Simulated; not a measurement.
Crystal: InPt3 (Yixunite).

```
Pt In
1.0
     3.98800    0.00000    0.00000
     0.00000    3.98800    0.00000
     0.00000    0.00000    3.98800
Pt In
3 1
Direct
  0.50000 0.00000 0.50000
  0.00000 0.50000 0.50000
  0.50000 0.50000 0.00000
  0.00000 0.00000 0.00000
```

Base run:

| Item | Value |
| --- | --- |
| Program | unnamed code |
| Functional | PBEsol |
| Potentials or basis | all-electron LAPW, scalar-relativistic |
| Cutoff | 241 eV |
| Density cutoff | 964 eV |
| Basis error allowed | 0.002 eV/atom |
| k mesh | 7 × 7 × 7 |
| Occupations | fermi-dirac, width 0.05 eV |
| Spin | no spin polarisation |

Its results: pressure 0.9 GPa.

**Question.** The run is repeated on the same cell with these changes: functional from PBEsol to LDA. What comes out?

**Answer.** Pressure -4.1 GPa.

LDA binds more tightly than PBEsol, so the same cell stands under less pressure.

Not every run made on this cell is shown here.

Wall-clock times with 4 atoms in the input: LDA band structure, 24 s; PBEsol band structure, 25 s. They ran on 2 threads of AMD EPYC 7R13 (Zen 3). This isn't a like-for-like benchmark. The hosts were shared with other jobs. The program was a development build.
